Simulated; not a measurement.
Runs of the program on TePt. It takes space group R-3m (No. 166, trigonal). The conventional cell has a = 3.963 Å, b = 3.963 Å, c = 19.983 Å, α = 90.00°, β = 90.00°, γ = 120.00°. Around Pt (site symmetry 3m) lie 3 Te at 2.59 Å and 3 Pt at 2.72 Å. Te (site symmetry 3m) has 3 Pt at 2.59 Å as nearest neighbours.

```csv
level,share of exact exchange,gap on the mesh (eV),pressure (GPa),largest force (eV/Å)
r2SCAN0,0.25,none,-0.8,(b)
r2SCAN0 form with a typed share of exact exchange,0.1,none,1.2,(c)
r2SCAN0 form with a typed share of exact exchange,0,none,2.5,0.09
r2SCAN0 form with a typed share of exact exchange,0.15,none,0.5,0.23
r2SCAN0 form with a typed share of exact exchange,0.35,none,(a),0.52
```

Alike in all rows: task single point; potentials or basis built-in PAW; no spin polarisation; cell as given; k mesh 5 × 5 × 5; cutoff (eV) 500; smearing fermi-dirac 0.05 eV; the mesh is coarse, so values aren't converged.

Fill in the values left out.

(a) -2.1; (b) 0.38; (c) 0.15.

Caveats: all runs use coarse meshes; the PAW data sets come from PBE, with cores solved anew for the run's functional, which leaves a small shift of forces and pressure; the thresholds are loose for stress (some runs).

A k mesh can miss the band edges, and the runs leave out spin-orbit coupling on Pt, Te.

A gap of «none» marks a metal or a gap under the smearing width.

Cost: 5 timed runs behind this (inputs of 4 atoms) needed 5.7 s to 2.4 min of wall time each (median 1.8 min), on 2 threads of AMD EPYC 7R43 (Zen 3). Among them: r2SCAN0 single point, 2.4 min. Launch command: `dft run input.yaml --threads 2 --pin off --max-ram 5632MiB --backend cpu --events-out ev --progress --plain --runs-dir out`. The hosts were shared, and the program was a development build.
